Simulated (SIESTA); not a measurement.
Write the native input for SIESTA 5.4.2 that does the following.

| Property | Result |
| --- | --- |
| Task | single point |
| Functional | PBEsol |
| Potentials or basis | PseudoDojo 0.4 standard (PBEsol files) |
| Basis | DZP (energy shift 0.003 Ry; two zetas on semicore shells; d shell added on K) |
| Grid cutoff | 800 Ry |
| Energy shift | 0.003 Ry |
| k mesh | 9 × 9 × 4 |
| Occupations | fermi-dirac, width 0.05 eV |
| Spin | collinear spin, ferromagnetic start |
| Starting moments | [3.0, 3.0, 0.0, 0.0, 0.0, 0.0, 0.0, 0.0] μB |

Crystal: KFeO2.

```
Fe K O
1.0
     6.40060   -1.58563    0.00000
     6.40060    1.58563    0.00000
    -5.08183    0.00000    6.48707
Fe K O
2 2 4
Direct
  0.95199 0.99530 0.81812
  0.01615 0.03404 0.18111
  0.83408 0.81751 0.31351
  0.17757 0.15748 0.68555
  0.85614 0.88412 0.90426
  0.52938 0.53983 0.32070
  0.43018 0.48860 0.66971
  0.14165 0.10509 0.09208
```

The cell comes from a database or a generator and needn't be the stable form of this composition.

The cell isn't the ideal one: atoms moved at random, drawn with an rms of 0.05 Å.

These files were run (other wordings do the same):

KFeO2.fdf

```
SystemName                      KFeO2
SystemLabel                     KFeO2
NumberOfSpecies                 3
NumberOfAtoms                   8
%block ChemicalSpeciesLabel
  1  26 Fe
  2  19 K
  3   8 O
%endblock ChemicalSpeciesLabel

LatticeConstant                 1.0 Ang
%block LatticeVectors
     6.4005997694    -1.5856345789     0.0000000000
     6.4005997694     1.5856345789     0.0000000000
    -5.0818278222     0.0000000000     6.4870742707
%endblock LatticeVectors
AtomicCoordinatesFormat         Fractional
%block AtomicCoordinatesAndAtomicSpecies
     0.9519880000     0.9952950000     0.8181240000  1  Fe
     0.0161460000     0.0340350000     0.1811070000  1  Fe
     0.8340800000     0.8175090000     0.3135090000  2  K
     0.1775700000     0.1574760000     0.6855530000  2  K
     0.8561410000     0.8841210000     0.9042590000  3  O
     0.5293760000     0.5398290000     0.3207010000  3  O
     0.4301790000     0.4885980000     0.6697140000  3  O
     0.1416510000     0.1050900000     0.0920840000  3  O
%endblock AtomicCoordinatesAndAtomicSpecies

%block kgrid.MonkhorstPack
    9   0   0  0.0
    0   9   0  0.0
    0   0   4  0.0
%endblock kgrid.MonkhorstPack
XC.Functional                   GGA
XC.Authors                      PBEsol
PAO.BasisSize                   DZP
PAO.EnergyShift                 0.003 Ry
Mesh.Cutoff                     800 Ry
Spin                            polarized
%block DM.InitSpin
    1   3.000
    2   3.000
    3   0.000
    4   0.000
    5   0.000
    6   0.000
    7   0.000
    8   0.000
%endblock DM.InitSpin
OccupationFunction              FD
ElectronicTemperature           0.05 eV
MaxSCFIterations                200
SCF.MustConverge                false
SCF.Mixer.Method                Pulay
SCF.Mixer.Weight                0.1
SCF.Mixer.History               10
SCF.DM.Tolerance                5.0e-05
SCF.H.Tolerance                 1.0e-03 eV
WriteForces                     true
Charge.Mulliken                 end
%block PAO.Basis
  Fe 5
  n=3 0 2
    2.625 0.000
  n=4 0 2
    7.520 0.000
  n=3 1 2
    2.943 0.000
  n=4 1 1
    7.520
  n=3 2 2
    4.859 0.000
  K 5
  n=3 0 2
    3.889 0.000
  n=4 0 2
    9.500 0.000
  n=3 1 2
    4.612 0.000
  n=4 1 1
    9.500
  n=3 2 1
    7.000
%endblock PAO.Basis
```

Potentials or basis: PseudoDojo 0.4 standard (PBEsol files), DZP (energy shift 0.003 Ry; two zetas on semicore shells; d shell added on K).

Command:

```sh
$ siesta < KFeO2.fdf > KFeO2.out 2>&1
```

It gave:

The pressure is 1.8 GPa. The largest force is 1.875 eV/Å. The band gap on the k mesh is 0.05 eV, direct. The net moment is 9.92 μB per cell. The site moments are Fe +3.97, +3.96; K +0.01; O +0.57, +0.43, +0.42, +0.56 μB.

Caveat: short orbitals over semicore shells can move pressures by several GPa; an odd mesh through Γ misses points on the zone boundary, where band edges often lie; the basis of atomic orbitals isn't converged, which shifts pressures, moduli and gaps; only a ferromagnetic start was run, and an antiferromagnetic order may lie lower in energy.

It took 7.3 min on 1 thread of AMD EPYC 9R45 96-Core Processor (Zen 5), with other jobs on the host, peak memory 1.2 GiB.
